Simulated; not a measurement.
# CaC2 (I4/mmm): a series of runs

The runs below take CaC2 through relaxation of the atoms, with PBEsol.

Everything below comes from runs of the program. Logs are shortened: lines on timing, memory, paths and dates and some standing lists are left out, and cuts for length are marked.

## 1. Starting point

It takes space group I4/mmm (No. 139, tetragonal). The conventional cell has a = 3.869 Å, b = 3.869 Å, c = 6.148 Å, α = 90.00°, β = 90.00°, γ = 90.00°. Around Ca (site symmetry 4/mmm) lie 10 C at 2.47 to 2.80 Å. C (site symmetry 4mm) is surrounded by 1 C at 1.20 Å.

The cell comes from a database or a generator and needn't be the stable form of this composition.

## 2. Relaxation of the atoms, PBEsol, 15.34 Å³/atom

Input file input.yaml:

```yaml
crystal:
  lattice:
    - [-1.9342985994, 1.9342985994, 3.0740267928]
    - [1.9342985994, -1.9342985994, 3.0740267928]
    - [1.9342985994, 1.9342985994, -3.0740267928]
  atoms:
    - { symbol: Ca, position: [0.0, 0.0, 0.0] }
    - { symbol: C, position: [0.40210728, 0.40210728, 0.0] }
    - { symbol: C, position: [0.59789272, 0.59789272, 0.0] }
hamiltonian:
  xc: pbesol
  pseudopotentials: { kind: paw }
kpoints:
  mp_grid: { grid: [8, 8, 8] }
scf:
  occupations: { method: fermi_dirac, width: 0.05 }
output:
  forces: true
  stress: true
  eigenvalues: true
relax:
  f_tol: 0.01
  max_steps: 40
```

Potentials or basis: built-in PAW.

On the command line:

```
dft run input.yaml --threads 2 --pin off --max-ram 5632MiB --backend cpu --events-out ev --progress --plain --runs-dir out
```

Log:

```text
Warning: output.stress: scf.convergence.dr2_threshold = 1e-7 eV (the SCF's general default) is looser than the 3e-10 eV advised for a printed stress (1e-10 eV for each atom of the cell: 3). What an SCF threshold leaves in a stress goes as its square root, and in the free energy as the threshold itself, and one threshold admits the most on a small cell: of the crystals measured, under no hybrid functional and no lock of the moments, on runs that ended without the residual-converged pass, on stresses that held no estimate of that error, the worst erred by over 100 MPa in a component at 1e-7 eV an atom and by under 5 at 1e-10. Every solve of this run answers to scf.convergence.dr2_threshold, and the tensor of one is reported: a single SCF on the reported geometry and on this run's grids (its basis.xc_grid and basis.ecutrho_ratio typed), with scf.convergence.dr2_threshold at 3e-10 eV or tighter, prints it and tightens no other solve. Else set scf.convergence.dr2_threshold to 3e-10 eV or tighter. The threshold is an SCF's pass mark: one that does not reach it within its budget of iterations ends unconverged, or closes short of it on a stop that the run arms, and scf.convergence.dr2_threshold's page says what that costs each kind of run
Warning: RAYON_NUM_THREADS=2 ignored (pool sized by the plan → 2); use --threads N
Engine: dft, aarch64-unknown-linux-gnu
Pseudopotentials: kind: paw
Pseudopotential: Ca, paw, valence charge 10, recommended cutoff 420 eV (normal), Ca.paw
Pseudopotential: C, paw, valence charge 4, recommended cutoff 420 eV (normal), C.paw
Functional definition: PBEsol
  exchange = pbesol_x
  correlation = pbesol_c
Crystal: 3 atoms, lattice volume = 46.006 Å³
Basis set: ecut = 420 eV, 927 PW (Γ), exchange–correlation on 60×60×60 points (8 copies of the dense FFT grid, shifted against one another)
Bands: 13, of which v1, the nominal top of the filled ones, is band 9 counted from 1 (8 counted from 0)
Symmetry: 16 space group operations
Space group: I4/mmm (ITA 139), of the structure as read, at distance tolerance 3.6e-5 Å
k-points: 59 of 512
Non-local potential: Ca, projectors of the file, l = 0: 3, l = 1: 2, l = 2: 2
Non-local potential: C, projectors of the file, l = 0: 2, l = 1: 2, l = 2: 1
PAW form: soft (Blöchl's): semilocal exchange-correlation on the pseudo side does not see the compensation charge
PAW frozen core: Ca, regenerated for the run's functional, and the local potential with it (the file was generated under x = pbe(κ = 0.804, μ = 0.2195149727645171), c = pbe(β = 0.06672455060314922))
PAW frozen core: C, regenerated for the run's functional, and the local potential with it (the file was generated under x = pbe(κ = 0.804, μ = 0.2195149727645171), c = pbe(β = 0.06672455060314922))
PAW one-centre angular grid: Ca, 110 points (default); XC on 64 Gauss nodes
PAW one-centre angular grid: C, 110 points (default); XC on 64 Gauss nodes
Initial density: superposition of atomic densities (neutral atoms: chi_scale 0, normalization atom), corrected by the library's trained network
Initial wavefunctions: pseudopotential atomic-orbital guess
Functional: x = pbesol(κ = 0.804, μ = 0.12345679012345678), c = pbesol(β = 0.046)
SCF iter   1: F=—  HF=-2286.739994 eV  |F-HF|=—  |Δ(HF+E_count)|=         —  Δρ=6.38e-3  dr2=2.27e-2  ethr=1.77e-3  ⟨swp⟩=6.0  Hψ=4861  notcnv=0
preconditioner: auto → none  [insulator: Δε(μ)=1.242 eV  Ē_g=15.534 eV  σ=0.050 eV  W_gap=1.00  n_scr=14 (ndim 8)  ℏωp=21.9 eV  f_vac=0.000  D(μ)=0.00/eV (n_scr^D=0)  ε∞_Penn≈3.0]
SCF iter   2: F=—  HF=-2286.732871 eV  |F-HF|=—  |Δ(HF+E_count)|=   7.12e-3  Δρ=1.55e-3  dr2=7.48e-4  ethr=1.26e-4  ⟨swp⟩=2.0  Hψ=1654  notcnv=0
SCF iter   3: F=—  HF=-2286.733123 eV  |F-HF|=—  |Δ(HF+E_count)|=   2.52e-4  Δρ=6.36e-4  dr2=1.22e-4  ethr=4.15e-6  ⟨swp⟩=2.7  Hψ=1287  notcnv=0
SCF iter   4: F=—  HF=-2286.733261 eV  |F-HF|=—  |Δ(HF+E_count)|=   1.38e-4  Δρ=1.72e-4  dr2=7.43e-6  ethr=6.75e-7  ⟨swp⟩=2.0  Hψ=1003  notcnv=0
iter 5 did not close the SCF: its close was put off for the readings that it lacked (scf_convergence_deferred on its scf_iter line)
SCF iter   5: F=-2286.733271 eV  HF=-2286.733271 eV  |F-HF|=1.82e-7  |Δ(HF+E_count)|=   9.94e-6  Δρ=2.36e-5  dr2=3.77e-7  ethr=4.13e-8  ⟨swp⟩=2.0  Hψ=1044  notcnv=0
SCF iter   6: F=-2286.733271 eV  HF=-2286.733271 eV  |F-HF|=1.22e-9  |Δ(HF+E_count)|=   1.03e-8  Δρ=2.95e-6  dr2=1.73e-9  ethr=2.10e-9  ⟨swp⟩=3.1  Hψ=2875  notcnv=0
SCF 1 converged in 6 iterations: F = -2286.733271 eV  dr2 = 1.73e-9
relax step   1: F+E_penalty+E_count = -2286.73327122 eV  Δ(F+E_penalty+E_count) = +0.000e0 eV  max|allowed force component| = 4.781e0 eV/Å  Δτ_max = 0.0000 Å  (6 SCF iters, dr2 threshold 2.50e-6 eV, accepted)
Initial density: handed on by an earlier stage of this run
Initial wavefunctions: those handed on with the density
iter 1 solved again at ethr=3.72e-4 eV; its pass at ethr=3.10e-3 eV (dr2=6.69e-2 eV) is discarded
SCF iter   1: F=—  HF=-2286.871238 eV  |F-HF|=—  |Δ(HF+E_count)|=         —  Δρ=1.18e-2  dr2=6.63e-2  ethr=3.72e-4  ⟨swp⟩=1.0  Hψ=3520  notcnv=0
preconditioner: auto → none  [insulator: Δε(μ)=1.024 eV  Ē_g=15.371 eV  σ=0.050 eV  W_gap=1.00  n_scr=14 (ndim 8)  ℏωp=21.9 eV  f_vac=0.000  D(μ)=0.00/eV (n_scr^D=0)  ε∞_Penn≈3.0]
SCF iter   2: F=—  HF=-2286.850714 eV  |F-HF|=—  |Δ(HF+E_count)|=   2.05e-2  Δρ=3.57e-3  dr2=4.93e-3  ethr=3.68e-4  ⟨swp⟩=2.4  Hψ=1356  notcnv=0
SCF iter   3: F=—  HF=-2286.849382 eV  |F-HF|=—  |Δ(HF+E_count)|=   1.33e-3  Δρ=1.61e-3  dr2=3.69e-4  ethr=2.74e-5  ⟨swp⟩=2.1  Hψ=1247  notcnv=0
SCF iter   4: F=—  HF=-2286.849404 eV  |F-HF|=—  |Δ(HF+E_count)|=   2.19e-5  Δρ=2.55e-4  dr2=8.03e-6  ethr=2.05e-6  ⟨swp⟩=2.2  Hψ=941  notcnv=0
iter 5 did not close the SCF: its close was put off for the readings that it lacked (scf_convergence_deferred on its scf_iter line)
SCF iter   5: F=-2286.849409 eV  HF=-2286.849408 eV  |F-HF|=5.79e-8  |Δ(HF+E_count)|=   4.45e-6  Δρ=1.60e-5  dr2=3.90e-8  ethr=4.46e-8  ⟨swp⟩=2.1  Hψ=995  notcnv=0
[... 21 lines left out ...]
iter 4 did not close the SCF: its close was put off for the readings that it lacked (scf_convergence_deferred on its scf_iter line)
SCF iter   4: F=-2286.850840 eV  HF=-2286.850840 eV  |F-HF|=3.07e-10  |Δ(HF+E_count)|=   6.66e-9  Δρ=1.83e-6  dr2=4.21e-10  ethr=1.55e-10  ⟨swp⟩=2.4  Hψ=1026  notcnv=0
iter 5 did not close the SCF: its close was put off for the readings that it lacked (scf_convergence_deferred on its scf_iter line)
SCF iter   5: F=-2286.850840 eV  HF=-2286.850840 eV  |F-HF|=1.00e-11  |Δ(HF+E_count)|=  3.75e-10  Δρ=2.42e-7  dr2=1.65e-11  ethr=2.34e-12  ⟨swp⟩=2.0  Hψ=1292  notcnv=0
SCF iter   6: F=-2286.850840 eV  HF=-2286.850840 eV  |F-HF|=0.00e0  |Δ(HF+E_count)|=  5.91e-12  Δρ=5.54e-8  dr2=4.61e-13  ethr=1.00e-12  ⟨swp⟩=1.0  Hψ=1770  notcnv=0
SCF 4 converged in 6 iterations: F = -2286.850840 eV  dr2 = 4.61e-13
relax step   4: F+E_penalty+E_count = -2286.85084049 eV  Δ(F+E_penalty+E_count) = -1.153e-5 eV  max|allowed force component| = 5.685e-3 eV/Å  Δτ_max = 0.0003 Å  (6 SCF iters, dr2 threshold 1.17e-7 eV, accepted)
iter 1 solved again at ethr=1.00e-12 eV; its pass at ethr=3.10e-3 eV (dr2=3.10e-12 eV) is discarded
SCF iter   1: F=—  HF=-2286.850843 eV  |F-HF|=—  |Δ(HF+E_count)|=         —  Δρ=1.68e-7  dr2=3.29e-12  ethr=1.00e-12  ⟨swp⟩=1.1  Hψ=2971  notcnv=0
preconditioner: auto → none  [insulator: Δε(μ)=1.145 eV  Ē_g=15.422 eV  σ=0.050 eV  W_gap=1.00  n_scr=14 (ndim 8)  ℏωp=21.9 eV  f_vac=0.000  D(μ)=0.00/eV (n_scr^D=0)  ε∞_Penn≈3.0]
iter 2 did not close the SCF: its close was put off for the readings that it lacked (scf_convergence_deferred on its scf_iter line)
SCF iter   2: F=-2286.850840 eV  HF=-2286.850840 eV  |F-HF|=4.55e-13  |Δ(HF+E_count)|=   2.60e-6  Δρ=7.95e-8  dr2=9.00e-13  ethr=1.00e-12  ⟨swp⟩=2.0  Hψ=1292  notcnv=0
iter 3 did not close the SCF: its close was put off for the readings that it lacked (scf_convergence_deferred on its scf_iter line)
SCF iter   3: F=-2286.850840 eV  HF=-2286.850840 eV  |F-HF|=4.55e-13  |Δ(HF+E_count)|=    0.00e0  Δρ=5.20e-8  dr2=3.51e-13  ethr=1.00e-12  ⟨swp⟩=1.0  Hψ=767  notcnv=0
iter 4 did not close the SCF: its close was put off for the readings that it lacked (scf_convergence_deferred on its scf_iter line)
SCF iter   4: F=-2286.850840 eV  HF=-2286.850840 eV  |F-HF|=9.09e-13  |Δ(HF+E_count)|=  9.09e-13  Δρ=9.29e-9  dr2=2.24e-14  ethr=1.00e-12  ⟨swp⟩=1.0  Hψ=767  notcnv=0
iter 5 did not close the SCF: its close was put off for the readings that it lacked (scf_convergence_deferred on its scf_iter line)
SCF iter   5: F=-2286.850840 eV  HF=-2286.850840 eV  |F-HF|=0.00e0  |Δ(HF+E_count)|=    0.00e0  Δρ=3.03e-9  dr2=1.93e-15  ethr=1.00e-12  ⟨swp⟩=1.0  Hψ=767  notcnv=0
SCF iter   6: F=-2286.850840 eV  HF=-2286.850840 eV  |F-HF|=4.55e-13  |Δ(HF+E_count)|=  4.55e-13  Δρ=3.19e-9  dr2=2.08e-15  ethr=1.00e-12  ⟨swp⟩=1.0  Hψ=1770  notcnv=0
SCF 5 converged in 6 iterations: F = -2286.850840 eV  dr2 = 2.08e-15
relax step   5: F+E_penalty+E_count = -2286.85084049 eV  Δ(F+E_penalty+E_count) = +0.000e0 eV  max|allowed force component| = 5.683e-3 eV/Å  Δτ_max = 0.0000 Å  (6 SCF iters, accepted)
SCF converged after 6 iterations
Free energy (F): -2286.850840 eV
Harris-Foulkes:  -2286.850840 eV  (|F-HF|=4.55e-13)
Internal energy: -2286.850840 eV  (E = F + TS)
E sigma→0 (E₀):  -2286.850840 eV
Entropy (-TS):   -0.000000 eV (-0.000 meV/atom)
Fermi energy:    5.708555 eV
--- Per-component energies (eV) ---
  E_band       = -143.569884
  E_kinetic    = 451.631610
  E_local      = -938.384685  (includes V_loc(G=0)·N_el)
  E_nonlocal   = 121.044246
  E_hartree    = 293.304228
  E_xc         = -229.857080
  E_vxc        = -287.042179  (∫ρ·V_xc dr)
  E_paw        = -1026.784768  (= ΣΔE_a)
  E_vpaw       = -77.427341  (= ΣTr[D̂ρ^β])
  E_aug_tail   = 0.000010  (compensation charges beyond the density's cutoff)
  E_ewald      = -957.965397
  E_core_change = 0.160995  (= ΣΔE_core)
  E_smearing   = -0.000000  (= −TS)
  E_closure    = -0.000000  (closes the sum)
  Σ components = -2286.850840   (vs F -2286.850840, Δ=0.00e0)
--- Forces (eV/Å), atoms counted from 1 ---
  atom   1  Ca     0.00000000    -0.00000000    -0.00000000
  atom   2  C      0.00000000     0.00000000     0.00568301
  atom   3  C     -0.00000000    -0.00000000    -0.00568301
  max |Σ_I F_I| component: 2.78e-17 eV/Å
--- Stress (GPa, compression-positive) ---
       -1.137236      -0.000000       0.000000
       -0.000000      -1.137236      -0.000000
        0.000000       0.000000       8.466127
  P = ⅓ Tr σ = 2.0639 GPa (20.639 kbar)
--- Band table (eV; the first three rows and the last of 59) ---
  k-point 0: bands = ["-33.2876", "-14.4004", "-14.4004", "-14.2802", "-7.6580", "2.4069", "3.0668", "4.2885", "4.2885", "8.1883", "8.1883", "9.7841", "10.3355"]
  k-point 1: bands = ["-33.2848", "-14.4310", "-14.4121", "-14.2875", "-7.5551", "2.3294", "2.8646", "4.0079", "4.1581", "7.8029", "8.8327", "10.2727", "10.7521"]
  k-point 2: bands = ["-33.2780", "-14.4899", "-14.4403", "-14.3052", "-7.3740", "2.1404", "2.5076", "3.8597", "3.9259", "7.0587", "10.4101", "11.2456", "11.3857"]
  k-point 58: bands = ["-33.2752", "-14.4383", "-14.4383", "-14.4280", "-7.3265", "0.6941", "3.5457", "3.5457", "5.0304", "8.3926", "11.2994", "11.7606", "12.4040"]
--- Relaxed structure (5 steps of the walk, 5 accepted, 0 SCFs on fresh bases) ---
  F+E_penalty+E_count = -2286.85084049 eV   max|allowed force component| = 5.683e-3 eV/Å
  atoms:
    - { symbol: Ca, position: [9.405271938639164e-19, 9.405271938639168e-19, 3.298168619240907e-34] }
    - { symbol: C, position: [0.39789473675258763, 0.39789473675258763, 1.4281692417279023e-33] }
    - { symbol: C, position: [0.6021052632474125, 0.6021052632474125, -1.7579861036519932e-33] }
```

Wall time 5.3 s (2 threads of Arm Neoverse V1, shared host); peak memory 0.34 GiB.

Results:

| Item | Value |
| --- | --- |
| Free energy | -2286.8508 eV |
| Energy gained by relaxing | 39.2 meV/atom |
| Ionic steps | 5 |
| Pressure after relaxing | 2.1 GPa |
| Largest force after relaxing | 0.006 eV/Å |
| Band gap on the k mesh | 1.14 eV, indirect (least direct gap 2.29 eV) |

Caveat: the PAW data sets come from PBE, with cores solved anew for the run's functional, which leaves a small shift of forces and pressure; the thresholds are loose for stress.

## 3. Relaxation of the atoms, PBEsol, 15.65 Å³/atom

Changes to input.yaml since step 2:

```diff
@@ -2,5 +2,5 @@
   lattice:
-    - [-1.9342985994, 1.9342985994, 3.0740267928]
-    - [1.9342985994, -1.9342985994, 3.0740267928]
-    - [1.9342985994, 1.9342985994, -3.0740267928]
+    - [-1.9342985994, 1.9342985994, 3.1380690176]
+    - [1.9342985994, -1.9342985994, 3.1380690176]
+    - [1.9342985994, 1.9342985994, -3.1380690176]
   atoms:
@@ -20,2 +20,6 @@
   eigenvalues: true
+  write_density: true
+  write_potential: true
+  elf: true
+  volumetric_format: npy
 relax:
```

Potentials or basis: built-in PAW.

On the command line:

```
dft run input.yaml --threads 2 --pin off --max-ram 5632MiB --backend cpu --events-out ev --progress --plain --runs-dir out
```

Wall time 4.8 s (2 threads of Arm Neoverse V1, shared host); peak memory 0.34 GiB.

The run converged. Its results:

* Free energy: -2286.8818 eV
* Energy gained by relaxing: 12.3 meV/atom
* Ionic steps: 4
* Pressure after relaxing: -0.3 GPa
* Band gap on the k mesh: 1.17 eV, indirect (least direct gap 2.27 eV)

Caveat: the PAW data sets come from PBE, with cores solved anew for the run's functional, which leaves a small shift of forces and pressure; the thresholds are loose for stress.
